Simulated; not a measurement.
# The bulk modulus of LiTaO₃ from a series of volumes

Reference cell: an entry of the Crystallography Open Database (COD), its atoms then relaxed with PBE in this cell.

Space group R3c:H (No. 161); a = 5.1533, c = 13.7806 Å, γ = 120.00°.

```
site  Wyckoff  site symmetry       x       y       z
  Li       6a             3.  0.0000  0.0000  0.7129
  Ta       6a             3.  0.0000  0.0000  0.9949
   O      18b              1  0.6770  0.7119  0.5922
```

One atom of each set is listed; the run and its k-mesh use a cell of 10 atoms with edges of 5.47, 5.47, 5.47 Å.

Method: Kohn–Sham DFT, PBE, plane waves and PAW, scalar-relativistic, 420 eV cutoff, Γ-centred 7×7×7 k-points, Fermi–Dirac smearing 0.02 eV.

The cell is scaled uniformly, and the ions relax again at each size.

```
V/V₀  pressure (GPa)  gap on the k-mesh (eV)
0.94            12.9                    4.11
0.96             9.4                    4.04
0.98             6.2                    3.95
1.00             3.3                    3.87
1.02             0.6                    3.79
1.04               ?                       ?
1.06            -3.6                    3.74
```

Question: Estimate the row at V/V₀ = 1.04 and the bulk modulus.

Answer: pressure (GPa): -1.6; gap on the k-mesh (eV): 3.77. Worked: a parabola in ln(V/V₀) through the other 6 rows gives -1.6 GPa there. It crosses zero pressure at V/V₀ = 1.026, the equilibrium volume of this functional, where the bulk modulus is B = −dP/d ln V = 120 GPa. The shape of the cell is held, so in this non-cubic crystal both values are those of uniform scaling, and B is an upper bound to the hydrostatic one. The gap falls as the cell grows, by 0.032 eV per per cent of volume.

PBE gaps are too small, by a third to a half in many semiconductors; their changes with volume are better.

Timing: 7 timed runs behind this (inputs of 10 atoms) needed 9 to 20 s of wall time each (median 10 s), on 4 threads of Intel Xeon 6975P-C (Granite Rapids). Launch command: `dft run input.yaml --threads 4 --pin off --max-ram 8192MiB --backend cpu --events-out ev --progress --plain --runs-dir out`. The hosts were shared, so the times are rough. The program was a development build.
